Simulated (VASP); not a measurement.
# CuI (P4/nmm) in VASP: a series of runs

The runs below take CuI through single point, with PBE.

All numbers are computed with VASP 6.6.1; they aren't measurements. Logs are shortened: lines on timing, memory, paths and dates and some standing lists are left out, and cuts for length are marked.

## 1. Starting point

It takes space group P4/nmm (No. 129, tetragonal). Conventional cell: a = 4.090 Å, b = 4.090 Å, c = 6.551 Å, α = 90.00°, β = 90.00°, γ = 90.00°. I (site symmetry 4mm) is surrounded by 4 Cu at 2.65 Å. Cu (site symmetry -4m2) is surrounded by 4 I at 2.65 Å and 4 Cu at 2.89 Å.

Measurements of this composition are mostly on another form, of space group No. 216.

## 2. Single point, PBE

INCAR reads:

```
SYSTEM = CuI
PREC     = Accurate       ! precision mode
ENCUT    = 460            ! plane-wave cutoff, eV
EDIFF    = 1E-6           ! SCF threshold, eV
ISMEAR   = 0              ! smearing method
SIGMA    = 0.05           ! smearing width, eV
LREAL    = .False.        ! projectors in reciprocal space
LASPH    = .True.         ! aspherical terms in the spheres
NELM     = 100            ! most SCF steps
ALGO     = Normal         ! electronic algorithm
ISIF     = 2              ! what is computed and relaxed
LWAVE    = .False.        ! write WAVECAR
LCHARG   = .False.        ! write CHGCAR
GGA      = PE             ! functional
NBANDS   = 26             ! bands
ADDGRID  = .False.
```

KPOINTS reads:

```
Automatic mesh
0
Gamma
  5 5 3
  0 0 0
```

POSCAR reads:

```
CuI
1.0
    4.0901961900      0.0000000000      0.0000000000
    0.0000000000      4.0901961900      0.0000000000
    0.0000000000      0.0000000000      6.5514580400
I Cu
2 2
Direct
    0.0121840000      0.4757450000      0.7465020000
    0.5096310000     -0.0232460000      0.2621510000
    0.0134950000     -0.0089700000     -0.0003610000
    0.4915550000      0.5177940000      0.0062190000
```

Potentials or basis: VASP PAW PBE potentials, release 64 (I, Cu).

The run is started by

```sh
cat potpaw_PBE.64/I/POTCAR potpaw_PBE.64/Cu/POTCAR > POTCAR
mpirun -np 1 vasp_std > vasp.out
```

OUTCAR:

```text
SYSTEM = CuI
   PREC = Accurate
   ENCUT = 460
   EDIFF = 1E-6
   ISMEAR = 0
   LREAL = .False.
   LASPH = .True.
   NELM = 100
   ISIF = 2
   GGA = PE

 Found     38 irreducible k-points:

 Following reciprocal coordinates:
            Coordinates               Weight
  0.000000  0.000000  0.000000      1.000000
  0.200000  0.000000  0.000000      2.000000
  0.000000  0.200000  0.000000      2.000000
  0.400000  0.000000  0.000000      2.000000
  0.000000  0.400000  0.000000      2.000000
  0.200000  0.200000  0.000000      2.000000
   k-points           NKPTS =     38   k-points in BZ     NKDIM =     38   number of bands    NBANDS=     26
   number of dos      NEDOS =    301   number of ions     NIONS =      4
   total plane-waves  NPLWV =  43200
   dimension x,y,z NGX =    30 NGY =   30 NGZ =   48
   dimension x,y,z NGXF=    60 NGYF=   60 NGZF=   96
   ions per type =               2   2
   NGX,Y,Z   is equivalent  to a cutoff of  12.19, 12.19, 12.18 a.u.
   NGXF,Y,Z  is equivalent  to a cutoff of  24.39, 24.39, 24.36 a.u.
 SYSTEM =  CuI
   PREC   = accura    normal or accurate (medium, high low for compatibility)
   ISTART =      0    job   : 0-new  1-cont  2-samecut
   ICHARG =      2    charge: 1-file 2-atom 10-const
   ISPIN  =      1    spin polarized calculation?
   LNONCOLLINEAR =      F non collinear calculations
   LSORBIT =      F    spin-orbit coupling
   LASPH  =      T    aspherical Exc in radial PAW
   ENCUT  =  460.0 eV  33.81 Ry    5.81 a.u.   7.15  7.15 11.46*2*pi/ulx,y,z
   NELM   =    100;   NELMIN=  2; NELMDL= -5     # of ELM steps
   EDIFF  = 0.1E-05   stopping-criterion for ELM
   LREAL  =      F    real-space projection
   EDIFFG = 0.1E-04   stopping-criterion for IOM
   NSW    =      0    number of steps for IOM
   IBRION =     -1    ionic relax: 0-MD 1-quasi-New 2-CG
   NFREE  =      0    steps in history (QN), initial steepest desc. (CG)
   ISIF   =      2    stress and relaxation
   ISYM   =      2    0-nonsym 1-usesym 2-fastsym
   POTIM  = 0.5000    time-step for ionic-motion
   TEBEG  =    0.0;   TEEND  =   0.0 temperature during run
   PSTRESS=    0.0 pullay stress
   NELECT =      36.0000    total number of electrons
   NUPDOWN=      -1.0000    fix difference up-down
   EMIN   =  10.00;   EMAX   =-10.00  energy-range for DOS
   EFERMI =   0.00;   METHOD = LEGACY
   ISMEAR =     0;   SIGMA  =   0.05  broadening in eV -4-tet -1-fermi 0-gaus
   EFERMI_NEDOS =   21; number of points for ismear=-14 and -15
   IALGO  =     38    algorithm
   IMIX   =      4    mixing-type and parameters
     AMIX     =   0.40;   BMIX     =  1.00
     AMIX_MAG =   1.60;   BMIX_MAG =  1.00
  volume/ion in A,a.u.               =      27.40       184.91
  Fermi-wavevector in a.u.,A,eV,Ry     =   1.129536  2.134514 17.359028  1.275853
  Thomas-Fermi vector in A             =   2.266230
   LORBIT       =      0    0 simple, 1 ext, 2 COOP (PROOUT), +10 PAW based schemes
   GGA     = PE    functional components
   LHFCALC =     F    Hartree Fock is set to
   AEXX    =    0.0000 exact exchange contribution
   IVDW    =     0    specifies the selected vdW correction
   LEPSILON=     F    determine dielectric tensor
   LRPA    =     F    only Hartree local field effects (RPA)
 non-spin polarized calculation
 Gauss-broadening in eV      SIGMA  =   0.05
  energy-cutoff  :      460.00
  volume of cell :      109.60
 maximum number of plane-waves:      2472
 NGX is ok and might be reduce to    30
   NGX = 15   NGY = 15   NGZ = 23

 number of electron      36.0000009 magnetization

 Free energy of the ion-electron system (eV)
  ---------------------------------------------------
  ext. energy  EPLUGINS =         0.00000000
  ---------------------------------------------------
  free energy    TOTEN  =       -11.04338253 eV

  energy without entropy =      -11.04338253  energy(sigma->0) =      -11.04338253

 E-fermi :   4.6796     XC(G=0):  -8.9797

 val. band max:        4.3949118126   @ k =   0.0000   0.0000   0.0000
 cond. band min:       6.0609908838   @ k =   0.0000   0.0000   0.0000
 fundamental gap:      1.6660790712
 Fermi energy:         4.6795861537

 k-point     1 :       0.0000    0.0000    0.0000
  band No.  band energies     occupation
      1      -9.4808      2.00000
      2      -8.7967      2.00000
      3      -1.3650      2.00000
      4       0.6223      2.00000
      5       0.8351      2.00000
      6       0.8826      2.00000
[... 18 lines left out ...]
     25      12.8234      0.00000
     26      13.1410      0.00000

 k-point     2 :       0.2000    0.0000    0.0000
  band No.  band energies     occupation
      1      -9.3389      2.00000
      2      -8.7667      2.00000
      3      -1.1220      2.00000
      4       0.3723      2.00000
      5       0.4271      2.00000
      6       0.7474      2.00000
[... 18 lines left out ...]
     25      12.1394      0.00000
     26      12.8456      0.00000

 k-point     3 :       0.0000    0.2000    0.0000
  band No.  band energies     occupation
      1      -9.3377      2.00000
      2      -8.7655      2.00000
      3      -1.1211      2.00000
      4       0.3222      2.00000
      5       0.3931      2.00000
      6       0.7451      2.00000
[... 18 lines left out ...]
     25      12.1353      0.00000
     26      12.8213      0.00000

 k-point     4 :       0.4000    0.0000    0.0000
  band No.  band energies     occupation
      1      -9.0226      2.00000
      2      -8.7878      2.00000
      3      -0.7179      2.00000
      4      -0.5303      2.00000
      5      -0.0347      2.00000
      6       0.4914      2.00000
[... 18 lines left out ...]
     25      11.2470      0.00000
     26      11.4891      0.00000

 k-point     5 :       0.0000    0.4000    0.0000
  band No.  band energies     occupation
      1      -9.0188      2.00000
      2      -8.7846      2.00000
      3      -0.7517      2.00000
      4      -0.5698      2.00000
      5      -0.0288      2.00000
      6       0.5249      2.00000
[... 18 lines left out ...]
     25      11.2513      0.00000
     26      11.4220      0.00000

 k-point     6 :       0.2000    0.2000    0.0000
  band No.  band energies     occupation
      1      -9.2037      2.00000
      2      -8.7261      2.00000
      3      -0.9038      2.00000
      4       0.1618      2.00000
      5       0.1908      2.00000
      6       0.6391      2.00000
[... 18 lines left out ...]
     25      11.0924      0.00000
     26      12.0532      0.00000

 [... further k-points ...]

------------------------ aborting loop because EDIFF is reached ----------------------------------------

  FORCE on cell =-STRESS in cart. coord.  units (eV):
  Direction    XX          YY          ZZ          XY          YZ          ZX
  --------------------------------------------------------------------------------------
  -------------------------------------------------------------------------------------
  Total        0.6370851      1.1969254      1.1296832      0.0141717      0.4671090      0.4088805
  in kB        9.3128322     17.4965090     16.5135712      0.2071604      6.8281421      5.9769647
  external PRESSURE =      14.4409708 kB  Pullay stress =       0.0000000 kB

 VOLUME and BASIS-vectors are now :
 -----------------------------------------------------------------------------
  energy-cutoff  :      460.00
  volume of cell :      109.60
      direct lattice vectors                 reciprocal lattice vectors
     4.090196190  0.000000000  0.000000000     0.244487050  0.000000000  0.000000000
     0.000000000  4.090196190  0.000000000     0.000000000  0.244487050  0.000000000
     0.000000000  0.000000000  6.551458040     0.000000000  0.000000000  0.152637778

 POSITION                                       TOTAL-FORCE (eV/Angst)
 -----------------------------------------------------------------------------------
      0.04983      1.94589      4.89068        -0.160466      0.046319     -0.188335
      2.08449      3.99512      1.71747         0.089117      0.328931      0.230897
      0.05520      4.05351      6.54909        -0.049898     -0.081077      0.107867
      2.01056      2.11788      0.04074         0.121247     -0.294173     -0.150430
 -----------------------------------------------------------------------------------
    total drift:                               -0.001131      0.000788     -0.000990

  FREE ENERGIE OF THE ION-ELECTRON SYSTEM (eV)
  ---------------------------------------------------
  free  energy   TOTEN  =       -11.0433825289 eV

  energy  without entropy=      -11.0433825289  energy(sigma->0) =      -11.04338253
```

Wall time 47 s (1 thread of AMD EPYC 9R45 (Zen 5), shared host); peak memory 0.21 GiB.

The run converged, but some of its settings lie outside the range that counts as converged, so its numbers aren't taken as properties of the crystal.

Results:

| Item | Value |
| --- | --- |
| Free energy | -11.0434 eV |
| Pressure | 1.4 GPa |
| Largest force | 0.412 eV/Å |
| Band gap on the k mesh | 1.67 eV, direct |

Caveat: spin-orbit coupling is left out, which moves the levels of the heavy elements.

## 3. Single point, PBE

Edit INCAR of step 2 so:

```diff
@@ -2,3 +2,3 @@
 PREC     = Accurate       ! precision mode
-ENCUT    = 460            ! plane-wave cutoff, eV
+ENCUT    = 520            ! plane-wave cutoff, eV
 EDIFF    = 1E-6           ! SCF threshold, eV
```

KPOINTS is that of step 2.

POSCAR reads:

```
CuI
1.0
    4.0901961900      0.0000000000      0.0000000000
    0.0000000000      4.0901961900      0.0000000000
    0.0000000000      0.0000000000      6.5514580400
I Cu
2 2
Direct
    0.0000000000      0.5000000000      0.7430343600
    0.5000000000      0.0000000000      0.2569656400
    0.0000000000      0.0000000000      0.0000000000
    0.5000000000      0.5000000000      0.0000000000
```

Potentials or basis: VASP PAW PBE potentials, release 64 (I, Cu).

The run is started by

```sh
cat potpaw_PBE.64/I/POTCAR potpaw_PBE.64/Cu/POTCAR > POTCAR
mpirun -np 1 vasp_std > vasp.out
```

Run time: 20 s. Hardware: 1 thread of AMD EPYC 9R45 (Zen 5), shared host; peak memory 0.18 GiB.

These settings aren't checked as converged: the numbers below hold their error.

What came out:

* Free energy: -11.0760 eV
* Pressure: 1.5 GPa
* Largest force: 0.158 eV/Å
* Band gap on the k mesh: 1.62 eV, direct

Caveat: spin-orbit coupling is left out, which moves the levels of the heavy elements; this functional lacks dispersion, which binds the layers, so the pressure and a relaxed spacing across them are unreliable.
